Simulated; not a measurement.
**CsAu: equation of state with r2SCAN**

CsAu:

```
Au Cs
1.0
     4.25800    0.00000    0.00000
     0.00000    4.25800    0.00000
     0.00000    0.00000    4.25800
Au Cs
1 1
Direct
  0.00000 0.00000 0.00000
  0.50000 0.50000 0.50000
```

* Program: an electronic-structure code
* Task: equation of state
* Functional: r2SCAN
* Potentials or basis: all-electron LAPW, scalar-relativistic
* Basis error allowed: 0.001 eV/atom
* k mesh: 6 × 6 × 6
* Occupations: fermi-dirac, width 0.05 eV
* Spin: no spin polarisation

```json
{
 "Equilibrium volume": "39.07 Å³/atom",
 "Bulk modulus": "14.0 GPa",
 "Pressure derivative of the bulk modulus": "4.9"
}
```

Energy against volume, from the lowest point:
| volume (Å³/atom) | energy (meV/atom) |
| --- | --- |
| 36.284 | 9.91 |
| 37.056 | 4.92 |
| 37.828 | 1.72 |
| 38.600 | 0.15 |
| 39.372 | 0.00 |
| 40.144 | 1.12 |
| 40.916 | 3.38 |

All runs of the series together: 65 s on 1 thread of Arm Neoverse V1, with other jobs on the host.

Spin-orbit coupling is left out, which matters for the levels of Au, Cs. Zero-point motion and thermal expansion aren't in these numbers.
